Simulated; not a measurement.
# MoIr₃: competing structures

Method: DFT PBE, scalar-relativistic, plane waves, PAW. Settings: cutoff 420 eV, Γ-centred meshes spaced at most about 0.3 Å⁻¹, and about 0.25 Å⁻¹ or finer for metals (2π included), Gaussian smearing. No spin polarisation.

The zero of energy is the elements' standard structures at the same level; no fitted shifts are applied.

Temperature and zero-point effects are left out. Larger cells and other orderings weren't all tried, so the list isn't exhaustive. For metals, differences of a few meV/atom aren't resolved. These runs have no spin–orbit coupling, which can matter for Ir.

Invented guesses and database cells were relaxed alike, and ends that match in structure were merged. ΔE counts from the first row. Coordination counts all near atoms (those within 1.25 times the shortest distance at each site; a plus sign parts nearer from farther groups; a slash parts the counts of unlike sites). The ends were matched against large subsets of the Crystallography Open Database and the Materials Project, so a missing match doesn't prove that a structure is unreported.

```csv
#,reached from,type and space group,atoms,Å³/atom,coordination,ΔE (meV/atom),gap on mesh (eV),in databases
1,a cell as deposited in COD,"Ni3Sn (D0_19), P6_3/mmc (No. 194)",8,14.6,"Mo 12, Ir 12",0,0.00,COD
2,Cu3Au (L1_2) type (Pm-3m),"Cu3Au (L1_2), Pm-3m (No. 221)",4,14.7,"Mo 12, Ir 12",67,0.00,no match
3,random cell,R-3m (No. 166),4,15.3,"Mo 14, Ir 11/8+6",648,0.00,no match
4,random cell,"BiF3 (D0_3), Fm-3m (No. 225)",4,15.2,"Mo 8+6, Ir 8+6",657,0.00,no match
5,random cell,P-6m2 (No. 187),4,19.5,"Mo 3+6, Ir 1+7/3+6",938,0.00,no match
6,Li3N type (P6/mmm),"Li3N, P6/mmm (No. 191)",4,21.0,"Mo 2+6, Ir 2/6",1908,0.00,no match
```

The lowest: Space group P6_3/mmc (No. 194), hexagonal, a = 5.537 Å, c = 4.413 Å. Mo is surrounded by 12 Ir at 2.73–2.77 Å; Ir is surrounded by 8 Ir at 2.72–2.77 Å and 4 Mo at 2.73–2.77 Å. Its energy over the elements is −0.34 eV/atom. It is a structure that the Crystallography Open Database (COD) lists.

```cif
data_structure
_symmetry_space_group_name_H-M 'P 1'
_symmetry_Int_Tables_number 1
_cell_length_a 5.5365
_cell_length_b 5.5365
_cell_length_c 4.4131
_cell_angle_alpha 90.000
_cell_angle_beta 90.000
_cell_angle_gamma 120.000
_cell_volume 117.15
loop_
_atom_site_label
_atom_site_type_symbol
_atom_site_fract_x
_atom_site_fract_y
_atom_site_fract_z
_atom_site_occupancy
Mo1 Mo 0.33333 0.66667 0.25000 1
Mo2 Mo 0.66667 0.33333 0.75000 1
Ir1 Ir 0.83359 0.66717 0.25000 1
Ir2 Ir 0.16641 0.83359 0.75000 1
Ir3 Ir 0.66717 0.83359 0.75000 1
Ir4 Ir 0.33282 0.16641 0.25000 1
Ir5 Ir 0.83359 0.16641 0.25000 1
Ir6 Ir 0.16641 0.33282 0.75000 1
```

The second: Space group Pm-3m (No. 221), cubic, a = 3.886 Å. Mo has 12 Ir at 2.75 Å; around Ir lie 4 Mo at 2.75 Å and 8 Ir at 2.75 Å. Counting all near atoms, the first and the second both have Mo 12, Ir 12. Cells relaxed within their symmetry can be saddle points. Some structure types and database cells were kept out of the candidates from the start, so a known form may be missing.
